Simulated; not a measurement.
Runs of the program on NaBi. The structure is tetragonal, space group P4/mmm (No. 123). Conventional cell: a = 3.405 Å, b = 3.405 Å, c = 4.867 Å, α = 90.00°, β = 90.00°, γ = 90.00°. Around Bi (site symmetry 4/mmm) lie 4 Bi at 3.41 Å and 8 Na at 3.42 Å. Na (site symmetry 4/mmm) is surrounded by 4 Na at 3.41 Å and 8 Bi at 3.42 Å. The cell is a database's computed one.

| task | level | spin | cell | k mesh | smearing | points for each segment of the path | gap on the mesh (eV) | pressure (GPa) | relaxed volume (Å³/atom) |
| --- | --- | --- | --- | --- | --- | --- | --- | --- | --- |
| band structure | PBE | off | as given | 8 × 8 × 6 | fermi-dirac 0.05 eV | 14 | none | 0.8 | - |
| band structure | PBE | SOC, no magnetisation | as given | 6 × 6 × 5 | fermi-dirac 0.05 eV | 14 | none | 1.6 | - |
| relaxation of cell and atoms | LDA | off | relaxed | 8 × 8 × 6 | fermi-dirac 0.05 eV | - | none | 0.0 | (a) |
| single point | PBE | off | as given | 8 × 8 × 6 | gaussian 0.011 eV | - | none | 0.8 | - |
| band structure | PBEsol | off | as given | 8 × 8 × 6 | fermi-dirac 0.05 eV | 14 | none | -0.6 | - |
| band structure | LDA | SOC, no magnetisation | as given | 6 × 6 × 5 | fermi-dirac 0.05 eV | 14 | none | -1.2 | - |
| relaxation of cell and atoms | PBEsol | off | relaxed | 8 × 8 × 6 | fermi-dirac 0.05 eV | - | - | 0.0 | 27.68 |
| relaxation of cell and atoms | PBE | off | relaxed | 8 × 8 × 6 | fermi-dirac 0.05 eV | - | - | 0.0 | (b) |
| band structure | LDA | off | as given | 8 × 8 × 6 | fermi-dirac 0.05 eV | 14 | none | -2.0 | - |

Alike in all rows: potentials or basis built-in PAW; cutoff (eV) 420.

Problem. Fill in the values left out.

Solution. (a) 26.46; (b) 28.95.

Caveats: spin-orbit coupling is left out, which moves the levels of the heavy elements (some runs); the PAW data sets come from PBE, with cores solved anew for the run's functional, which leaves a small shift of forces and pressure (some runs); the plane-wave basis is chosen anew once the cell has moved, so the energies of steps on either side of that aren't comparable (some runs).

A k mesh can miss the band edges, and rows without SOC leave out spin-orbit coupling on Bi.

A gap of «none» marks a metal or a gap under the smearing width.

Timing: 9 timed runs behind this (inputs of 2 atoms) took 1.9 to 16 s of wall time each (median 4.8 s), on 2 threads of Arm Neoverse V1. For example: PBE single point, 1.9 s; PBEsol band structure, 3.1 s; LDA band structure, 3.8 s; PBE cell relaxation, 5.1 s; LDA cell relaxation, 6.5 s; PBE band structure with spin-orbit coupling, 16 s. Launch command: `dft run input.yaml --threads 2 --pin off --max-ram 5632MiB --backend cpu --events-out ev --progress --plain --runs-dir out`. Each time covers all that its run computed. The hosts were shared, and the program was a development build.
